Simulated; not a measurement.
# Bi2O3 (P-3m1): settings compared

Aim: see how the results for Bi2O3 move with the level of theory and the settings. Levels: PBE, PBEsol. Tasks: relaxation of cell and atoms.

Everything below comes from runs of the program. Logs are shortened: lines on timing, memory, paths and dates and some standing lists are left out, and cuts for length are marked.

## 1. Starting point

It takes space group P-3m1 (No. 164, trigonal). Conventional cell: a = 3.854 Å, b = 3.854 Å, c = 5.927 Å, α = 90.00°, β = 90.00°, γ = 120.00°. Around Bi (site symmetry 3m) lie 4 O at 2.30 to 2.34 Å. O (site symmetry -3m) is surrounded by 6 Bi at 2.65 Å. O (site symmetry 3m) has 4 Bi at 2.30 to 2.34 Å as nearest neighbours.

Measurements of this composition are mostly on another form, of space group No. 14.

## 2. Relaxation of cell and atoms, PBE

input.yaml reads:

```yaml
crystal:
  lattice:
    - [3.8535231672, 0.0, 0.0]
    - [-1.9267615836, 3.3372489569, 0.0]
    - [0.0, 0.0, 5.9272598622]
  atoms:
    - { symbol: Bi, position: [0.3333333333, 0.6666666667, 0.24351765] }
    - { symbol: Bi, position: [0.6666666667, 0.3333333333, 0.75648235] }
    - { symbol: O, position: [0.0, 0.0, 0.0] }
    - { symbol: O, position: [0.3333333333, 0.6666666667, 0.63151871] }
    - { symbol: O, position: [0.6666666667, 0.3333333333, 0.36848129] }
hamiltonian:
  xc: pbe
  pseudopotentials: { kind: paw }
kpoints:
  mp_grid: { grid: [8, 8, 5] }
scf:
  occupations: { method: fermi_dirac, width: 0.05 }
output:
  forces: true
  stress: true
  eigenvalues: true
relax:
  f_tol: 0.01
  max_steps: 40
  cell: { stress_tol: 0.05 }
```

Potentials or basis: built-in PAW.

Started as:

```
$ dft run input.yaml --threads 2 --pin off --max-ram 5632MiB --backend cpu --events-out ev --progress --plain --runs-dir out
```

Standard output:

```text
Warning: RAYON_NUM_THREADS=2 ignored (pool sized by the plan → 2); use --threads N
Engine: dft, x86_64-unknown-linux-gnu
Pseudopotentials: kind: paw
Pseudopotential: Bi, paw, valence charge 15, recommended cutoff 420 eV (normal), Bi.paw
Pseudopotential: O, paw, valence charge 6, recommended cutoff 420 eV (normal), O.paw
Functional definition: PBE
  parameter kappa = 0.804
  parameter beta = 0.06672455060314922
  exchange = pbe_x(kappa = kappa, mu = beta*pi^2/3)
  correlation = pbe_c(beta = beta)
Crystal: 5 atoms, lattice volume = 76.226 Å³
Basis set: ecut = 420 eV, 1495 PW (Γ), exchange–correlation on 54×54×80 points (8 copies of the dense FFT grid, shifted against one another)
Bands: 29, of which v1, the nominal top of the filled ones, is band 24 counted from 1 (23 counted from 0)
Symmetry: 12 space group operations
Space group: P-3m1 (ITA 164), of the structure as read, at distance tolerance 4.2e-5 Å
k-points: 40 of 320
Non-local potential: Bi, projectors of the file, l = 0: 2, l = 1: 2, l = 2: 2, l = 3: 2
Non-local potential: O, projectors of the file, l = 0: 2, l = 1: 2, l = 2: 1
PAW form: soft (Blöchl's): semilocal exchange-correlation on the pseudo side does not see the compensation charge
PAW one-centre angular grid: Bi, 590 points (default); XC on 64 Gauss nodes
PAW one-centre angular grid: O, 110 points (default); XC on 64 Gauss nodes
Initial density: superposition of atomic densities (neutral atoms: chi_scale 0, normalization atom), corrected by the library's trained network
Initial wavefunctions: pseudopotential atomic-orbital guess
Functional: x = pbe(κ = 0.804, μ = 0.2195149727645171), c = pbe(β = 0.06672455060314922)
SCF iter   1: F=—  HF=-26493.521743 eV  |F-HF|=—  |Δ(HF+E_count)|=         —  Δρ=4.30e-3  dr2=1.15e-2  ethr=1.77e-3  ⟨swp⟩=6.8  Hψ=5372  notcnv=0
preconditioner: auto → Resta (q_TF=auto, 2.526 Å⁻¹)  ε∞=3.8  [insulator: Δε(μ)=1.350 eV  Ē_g=17.745 eV  σ=0.050 eV  W_gap=1.00  n_scr=22 (ndim 8)  ℏωp=29.5 eV  f_vac=0.029  D(μ)=0.00/eV (n_scr^D=0)  ε∞_Penn≈3.8]
SCF iter   2: F=—  HF=-26493.520151 eV  |F-HF|=—  |Δ(HF+E_count)|=   1.59e-3  Δρ=3.12e-3  dr2=4.69e-3  ethr=2.41e-5  ⟨swp⟩=2.1  Hψ=2121  notcnv=0  defer=20
SCF iter   3: F=—  HF=-26493.519647 eV  |F-HF|=—  |Δ(HF+E_count)|=   5.04e-4  Δρ=1.32e-3  dr2=8.15e-4  ethr=9.77e-6  ⟨swp⟩=2.0  Hψ=1570  notcnv=0  defer=20
SCF iter   4: F=—  HF=-26493.519692 eV  |F-HF|=—  |Δ(HF+E_count)|=   4.48e-5  Δρ=4.18e-4  dr2=1.08e-4  ethr=1.70e-6  ⟨swp⟩=1.9  Hψ=1307  notcnv=0  defer=20
SCF iter   5: F=—  HF=-26493.519700 eV  |F-HF|=—  |Δ(HF+E_count)|=   7.86e-6  Δρ=1.18e-4  dr2=9.96e-6  ethr=2.26e-7  ⟨swp⟩=2.0  Hψ=1484  notcnv=0  defer=20
SCF iter   6: F=—  HF=-26493.519709 eV  |F-HF|=—  |Δ(HF+E_count)|=   8.76e-6  Δρ=4.53e-5  dr2=1.64e-6  ethr=2.08e-8  ⟨swp⟩=3.0  Hψ=2151  notcnv=0  defer=20
[... 104 lines left out ...]
basis re-selected at this cell: Δ(F+E_penalty+E_count) = -4.133e-4 eV, ΔP = +0.005 GPa vs the last step (what re-selecting the basis moved, of the pressure what is left beyond the Pulay correction that the steps carried, after the strain that the cell walked since its last selection, with what the two solves' SCF thresholds leave and, on support functions, any second-order correction that the steps lacked; it is no measure of the basis error at this ecutwfc). This SCF's stress stands 2.77e-2 GPa from its target on what of the cell is left free (relax.cell.stress_tol is 5.00e-2 GPa) and its largest allowed force component is 2.33e-3 eV/Å (relax.f_tol is 1.00e-2 eV/Å): within both
SCF converged after 7 iterations
Free energy (F): -26493.557884 eV
Harris-Foulkes:  -26493.557884 eV  (|F-HF|=1.82e-11)
Internal energy: -26493.557884 eV  (E = F + TS)
E sigma→0 (E₀):  -26493.557884 eV
Entropy (-TS):   -0.000000 eV (-0.000 meV/atom)
Fermi energy:    11.341488 eV
--- Per-component energies (eV) ---
  E_band       = -128.956689
  E_kinetic    = 1123.737496
  E_local      = -3583.557374  (includes V_loc(G=0)·N_el)
  E_nonlocal   = 1272.505854
  E_hartree    = 1154.847402
  E_xc         = -526.577621
  E_vxc        = -573.706348  (∫ρ·V_xc dr)
  E_paw        = -21798.207161  (= ΣΔE_a)
  E_vpaw       = -677.637401  (= ΣTr[D̂ρ^β])
  E_aug_tail   = 0.006217  (compensation charges beyond the density's cutoff)
  E_ewald      = -4136.312699
  E_smearing   = -0.000000  (= −TS)
  E_closure    = 0.000000  (closes the sum)
  Σ components = -26493.557884   (vs F -26493.557884, Δ=0.00e0)
--- Forces (eV/Å), atoms counted from 1 ---
  atom   1  Bi    -0.00000000    -0.00000000    -0.00233151
  atom   2  Bi    -0.00000000     0.00000000     0.00233151
  atom   3  O      0.00000000     0.00000000     0.00000000
  atom   4  O     -0.00000000    -0.00000000    -0.00022053
  atom   5  O      0.00000000     0.00000000     0.00022053
  max |Σ_I F_I| component: 9.25e-17 eV/Å
--- Stress (GPa, compression-positive) ---
        0.013302       0.000000      -0.000000
        0.000000       0.013302      -0.000000
        0.000000      -0.000000       0.027654
  P = ⅓ Tr σ = 0.0181 GPa (0.181 kbar)
--- Band table (eV; the first three rows and the last of 40) ---
  k-point 0: bands = ["-11.9760", "-11.8681", "-11.8618", "-11.8618", "-11.8578", "-11.8578", "-11.8414", "-11.8414", "-11.7858", "-11.7858", "-8.2298", "-6.3447", "-5.7658", "0.9506", "2.6334", "6.3450", "6.9311", "6.9311", "8.2064", "8.2064", "8.7689", "8.7689", "8.8165", "10.3370", "12.9541", "14.9200", "14.9200", "15.2603", "15.2603"]
  k-point 1: bands = ["-11.9729", "-11.8688", "-11.8678", "-11.8678", "-11.8592", "-11.8592", "-11.8315", "-11.8315", "-11.7884", "-11.7884", "-8.1892", "-6.4908", "-5.6884", "1.0179", "2.6126", "6.4176", "6.9461", "6.9461", "8.1911", "8.1911", "8.7837", "8.7837", "8.9206", "10.3087", "12.6190", "14.3398", "14.3398", "15.6932", "15.9091"]
  k-point 2: bands = ["-11.9676", "-11.8708", "-11.8708", "-11.8701", "-11.8650", "-11.8650", "-11.8150", "-11.8150", "-11.7962", "-11.7962", "-8.1140", "-6.6946", "-5.6046", "1.1314", "2.5704", "6.5616", "6.9714", "6.9714", "8.1658", "8.1658", "8.8089", "8.8089", "9.1709", "10.1044", "12.1742", "13.9146", "13.9146", "15.3163", "16.4530"]
  k-point 39: bands = ["-11.9896", "-11.9703", "-11.8620", "-11.8609", "-11.8509", "-11.8280", "-11.8220", "-11.8140", "-11.7940", "-11.7900", "-6.8370", "-6.5749", "-5.4762", "0.2124", "0.6460", "4.9456", "6.6598", "6.9433", "7.3891", "7.7269", "8.1504", "9.1121", "9.8032", "10.1850", "13.6893", "14.6709", "14.8840", "15.7458", "16.2625"]
--- Relaxed structure (7 steps of the walk, 6 accepted, 2 SCFs on fresh bases) ---
  F+E_penalty+E_count = -26493.55788441 eV   max|allowed force component| = 2.332e-3 eV/Å   (the final SCF, on the basis selected at the relaxed cell)
  cell:  # Å, volume = 78.9976 Å³
    - [3.886547408369581, 2.5060082590210034e-33, -4.959401642381614e-34]
    - [-1.9432737041847905, 3.36584878866063, 3.1292352234606994e-33]
    - [2.4679652666351246e-33, 6.029074381663002e-33, 6.038864306220182]
  atoms:
    - { symbol: Bi, position: [0.33333333333333326, 0.6666666666666665, 0.2447538937329591] }
    - { symbol: Bi, position: [0.6666666666666665, 0.33333333333333326, 0.7552461062670407] }
    - { symbol: O, position: [-1.1935445057560117e-34, 4.6168085612306275e-35, -9.511732955862074e-20] }
    - { symbol: O, position: [0.33333333333333326, 0.6666666666666665, 0.6313656527784768] }
    - { symbol: O, position: [0.6666666666666665, 0.33333333333333326, 0.36863434722152333] }
```

Run time: 79 s. Hardware: 2 threads of Intel Xeon at 2.50GHz (Skylake/Cascade Lake), shared host; peak memory 0.43 GiB.

Results:

```yaml
Free_energy: -26493.5579 eV
Relaxed_volume: 15.80 Å³/atom
Relaxed_cell: a = 3.887 Å, b = 3.887 Å, c = 6.039 Å, α = 90.00°, β = 90.00°, γ = 120.00°
Space_group_after_relaxing_to_0.05_Å: P-3m1 (No. 164)
Energy_gained_by_relaxing: 7.6 meV/atom
Ionic_steps: 8
Pressure_after_relaxing: 0.0 GPa
Band_gap_on_the_k_mesh: 1.31 eV, indirect (least direct gap 1.74 eV)
```

Forces on the atoms (eV/Å):
```
Bi   0.000  0.000 -0.002
Bi   0.000  0.000  0.002
O    0.000  0.000  0.000
O    0.000  0.000  0.000
O    0.000  0.000  0.000
```

Step by step:
```csv
step,energy change (eV),largest force (eV/Å),volume (Å³)
1,0.0000,0.1803,76.23
2,-0.0271,0.0511,79.03
3,-0.0279,0.0394,78.86
4,-0.0283,0.0154,78.86
5,-0.0284,0.0029,78.86
6,-0.0381,0.0044,78.86
7,-0.0378,0.0024,79.00
8,-0.0382,0.0023,79.00
```

Final structure:
```
Bi O
1.0
     3.88655    0.00000    0.00000
    -1.94327    3.36585    0.00000
     0.00000    0.00000    6.03886
Bi O
2 3
Direct
  0.33333 0.66667 0.24475
  0.66667 0.33333 0.75525
  0.00000 0.00000 0.00000
  0.33333 0.66667 0.63137
  0.66667 0.33333 0.36863
```

Caveat: odd divisions of the mesh miss points on the zone boundary, where band edges often lie, so the gap on the mesh can be too wide; the plane-wave basis is chosen anew once the cell has moved, so the energies of steps on either side of that aren't comparable; the pressure holds a Pulay correction of +0.5 GPa for the finite cutoff; spin-orbit coupling is left out, which as a rule narrows the gap of such compounds by several tenths of an eV. A k mesh can miss the band edges.

## 3. Relaxation of cell and atoms, PBEsol

input.yaml, as its differences from that of step 2:

```diff
@@ -12,3 +12,3 @@
 hamiltonian:
-  xc: pbe
+  xc: pbesol
   pseudopotentials: { kind: paw }
```

Potentials or basis: built-in PAW.

Started as:

```
$ dft run input.yaml --threads 2 --pin off --max-ram 5632MiB --backend cpu --events-out ev --progress --plain --runs-dir out
```

It took 60 s on 2 threads of Intel Xeon at 2.50GHz (Skylake/Cascade Lake), shared host; peak memory 0.42 GiB.

It converged, with:

| Property | Result |
| --- | --- |
| Free energy | -26164.8033 eV |
| Relaxed volume | 15.15 Å³/atom |
| Relaxed cell | a = 3.848 Å, b = 3.848 Å, c = 5.910 Å, α = 90.00°, β = 90.00°, γ = 120.00° |
| Space group after relaxing (to 0.05 Å) | P-3m1 (No. 164) |
| Energy gained by relaxing | 0.2 meV/atom |
| Ionic steps | 6 |
| Pressure after relaxing | 0.0 GPa |
| Band gap on the k mesh | 1.23 eV, indirect (least direct gap 1.67 eV) |

Forces on the atoms (eV/Å):
```
Bi   0.000  0.000 -0.003
Bi   0.000  0.000  0.003
O    0.000  0.000  0.000
O    0.000  0.000  0.002
O    0.000  0.000 -0.002
```

Step by step:
```csv
step,energy change (eV),largest force (eV/Å),volume (Å³)
1,0.0000,0.0743,76.23
2,-0.0026,0.0095,75.82
3,-0.0027,0.0071,75.80
4,-0.0011,0.0071,75.80
5,-0.0013,0.0026,75.77
6,-0.0011,0.0026,75.77
```

Final structure:
```
Bi O
1.0
     3.84780    0.00000    0.00000
    -1.92390    3.33230    0.00000
     0.00000    0.00000    5.90957
Bi O
2 3
Direct
  0.33333 0.66667 0.24243
  0.66667 0.33333 0.75757
  0.00000 0.00000 0.00000
  0.33333 0.66667 0.63188
  0.66667 0.33333 0.36812
```

Levels at points of the mesh, in eV from the valence-band top:
```csv
k point,band 21,band 22,band 23,band 24,band 25,band 26,band 27,band 28
"(0.00, 0.00, 0.00)",-2.25,-2.25,-2.09,-0.42,2.18,4.15,4.15,4.59
"(0.00, -0.50, 0.00)",-2.70,-2.10,-1.72,0.00,2.81,4.21,5.18,5.26
```

Caveat: odd divisions of the mesh miss points on the zone boundary, where band edges often lie, so the gap on the mesh can be too wide; the plane-wave basis is chosen anew once the cell has moved, so the energies of steps on either side of that aren't comparable; the pressure holds a Pulay correction of +0.5 GPa for the finite cutoff; spin-orbit coupling is left out, which as a rule narrows the gap of such compounds by several tenths of an eV; the PAW data sets come from PBE, with cores solved anew for the run's functional, which leaves a small shift of forces and pressure. A k mesh can miss the band edges.
